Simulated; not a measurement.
Crystal: Cu3Ge.

```xyz
4
Lattice="2.7284 0.0000 0.0000 -1.3642 2.3628 0.0000 0.0000 0.0000 8.2695" Properties=species:S:1:pos:R:3 pbc="T T T"
Ge    0.0000    0.0000    0.0000
Cu    1.3642    0.7876    2.1310
Cu    1.3642    0.7876    6.1385
Cu    0.0000    0.0000    4.1347
```

The cell comes from a database or a generator and needn't be the stable form of this composition.

Base run:

| Property | Result |
| --- | --- |
| Program | unnamed code |
| Functional | r2SCAN |
| Potentials or basis | all-electron LAPW, scalar-relativistic |
| Cutoff | 274 eV |
| Density cutoff | 1097 eV |
| Basis error allowed | 0.002 eV/atom |
| k mesh | 11 × 11 × 4 |
| Occupations | fermi-dirac, width 0.05 eV |
| Spin | no spin polarisation |

Its results: pressure -4.0 GPa; largest force 0.019 eV/Å.

The run is repeated on the same cell with these changes: functional from r2SCAN to PBEsol. What comes out?

Pressure -5.6 GPa; largest force 0.036 eV/Å.

Not every run made on this cell is shown here.

Wall time of the runs with 4 atoms in the input: PBEsol band structure, 98 s; r2SCAN band structure, 1.8 min. They ran on 2 threads of Intel Xeon at 2.5 GHz (Skylake/Cascade Lake). This isn't a like-for-like benchmark. The hosts were shared, and the program was a development build.
